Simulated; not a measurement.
Crystal: MnAu.

```
Au Mn
1.0
     3.18872    0.00000    0.00000
     0.00000    3.18872    0.00000
     0.00000    0.00000    3.30986
Au Mn
1 1
Direct
  0.00000 0.00000 0.00000
  0.50000 0.50000 0.50000
```

The cell comes from a database or a generator and needn't be the stable form of this composition.

Base run:

| Quantity | Value |
| --- | --- |
| Program | unnamed code |
| Functional | r2SCAN |
| Potentials or basis | all-electron LAPW, scalar-relativistic |
| Cutoff | 248 eV (chosen from the basis error) |
| Basis error allowed | 0.001 eV/atom |
| k mesh | 6 × 6 × 6 |
| Occupations | fermi-dirac, width 0.05 eV |
| Spin | collinear spin, ferromagnetic start |
| Starting moments | [0.0, 4.0] μB |
| Hubbard terms | Au d U = 6 eV, Mn d U = 6 eV |

Its results: band gap on the k mesh none (metal or under the smearing width); pressure 12.0 GPa; net moment 4.81 μB per cell; site moments Au +0.00; Mn +4.72 μB.

Question: The run is repeated on the same cell with these changes: hubbard terms from Au d U = 6 eV, Mn d U = 6 eV to Au d U = 5 eV, Mn d U = 5 eV. What comes out?

Answer: Band gap on the k mesh none (metal or under the smearing width); pressure 9.6 GPa; net moment 4.73 μB per cell; site moments Au -0.01; Mn +4.67 μB.

Caveats: the k mesh is thin for a metal, which can move the energy by tens of meV per atom; the magnetic state may not be the lowest; U is the effective U less J, on atomic orbitals that reach past the spheres; the U is typed as a test and isn't derived for this compound.

Run times: of two timed runs behind this (r2SCAN+U single point; inputs of 2 atoms), the shorter took 30 s of wall time and the longer 37 s, on 2 threads of Arm Neoverse V2. Launch command: `dft run input.yaml --threads 2 --pin off --max-ram 6144MiB --backend cpu --events-out ev --progress --plain --runs-dir out`. The hosts were shared, so the times are rough. The program was a development build.
